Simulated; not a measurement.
**VCr: pressure against volume**

VCr, Cmmm, a = 2.915 Å, b = 4.191 Å, c = 4.053 Å. The structure is a Materials Project entry; whether it is the stable form wasn't checked. The program: PBE, PAW, 420 eV, Γ-centred 18×18×10 mesh on 2 atoms, Gaussian smearing 0.10 eV; no spin polarisation. Shape and atoms are relaxed at each volume; pressure is positive in compression.

```
V (Å³/atom) P (GPa)
     10.894        ?
     11.265    24.85
     11.637    15.30
     12.008     7.07
     12.379     0.01
     12.751    -6.06
     13.122   -11.25
     13.617   -17.05
```

Take V0 = 12.379 Å³/atom, count pressures from its P0 = 0.01 GPa, fit the third-order Birch–Murnaghan form to the other rows, and predict the missing pressure.

With the Eulerian strain f = ½[(V0/V)^(2/3) − 1] and y = (P − P0)/[3f(1 + 2f)^(5/2)], the form is the line y = B0 + 1.5 B0 (B0′ − 4) f. Rows (f, y): 0.03244, 218.1; 0.02103, 218.6; 0.01025, 218.2; -0.00977, 217.6; -0.01906, 217.0; -0.03078, 216.6. Means f = 0.0006850, y = 217.68; Σ(Δf)² = 0.003003, ΣΔfΔy = 0.08527; the slope is their ratio. y = 217.7 + 28.40 f GPa, so B0 = 217.7 GPa and B0′ = 4 + 2 × (28.40)/(3 × 217.7) = 4.09. At V = 10.894, f = 0.04446, y = 218.96 and P = 36.15 GPa. The run gave 35.95 GPa, so the fit is 0.20 GPa too high, a small miss on the scale of the series.

Spin polarisation was left out, and a magnetic state may lie lower.

Wall times with 2 atoms in the input, where recorded: PBE fixed-volume relaxation (7 runs), 24 to 56 s each; PBE cell relaxation, 57 s. They ran on one thread of Arm Neoverse V2. Launch command: `dft run input.yaml --threads 1 --pin off --max-ram 2560MiB --backend cpu --events-out ev --progress --plain --runs-dir out`. The times give a sense of scale, and aren't a controlled comparison. The hosts were shared, and the program was a development build.
